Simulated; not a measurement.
## Structures of OsRu: which is lowest?

Plane-wave DFT with scalar-relativistic PAW potentials, cutoff 420 eV, Γ-centred meshes chosen by cell and gap, Gaussian smearing with energies taken to zero width. Every cell was relaxed (cell and atoms) in a run of its own, within the symmetry of its start. Functional: PBE.

Relaxed structures (starts from databases or built by putting these elements on another compound's sites):
A. Cmcm, 4 atoms in the computed cell, a = 2.703 Å, b = 10.042 Å, c = 4.182 Å; sites (symmetry × multiplicity) Ru m2m × 4, Os m2m × 4; start: built
B. P-6m2, 2 atoms in the computed cell, a = 2.735 Å, c = 4.328 Å; sites (symmetry × multiplicity) Ru -6m2 × 1, Os -6m2 × 1; start: database
C. P2_13, 8 atoms in the computed cell, a = 4.886 Å; sites (symmetry × multiplicity) Ru .3. × 4, Os .3. × 4; start: built

Question: Rank them by energy. Could pressure change the order?

Answer:
| structure | group | E − E(lowest) (meV/atom) | V (Å³/atom) | gap on mesh (eV) |
| --- | --- | --- | --- | --- |
| B | P-6m2 | 0.0 | 14.02 | 0.00 |
| A | Cmcm | 192 | 14.19 | 0.00 |
| C | P2_13 | 422 | 14.58 | 0.00 |

B is lowest, 192 meV/atom under A. The lowest is also the densest of these, so pressure wouldn't bring one of the others in at first order. Other structures may lie lower than all of these, and vibrations aren't counted.

Spin-orbit coupling is left out, which matters for the bands of heavy elements.

Timing: 3 timed runs behind this (PBE cell relaxation; inputs of 2 to 8 atoms) took 66 s to 5.8 min of wall time each, on one thread of various Arm Neoverse and Intel Xeon processors. Launch command: `dft run input.yaml --threads 1 --pin off --max-ram 2560MiB --backend cpu --events-out ev --progress --plain --runs-dir out`. The hosts were shared, and the program was a development build.
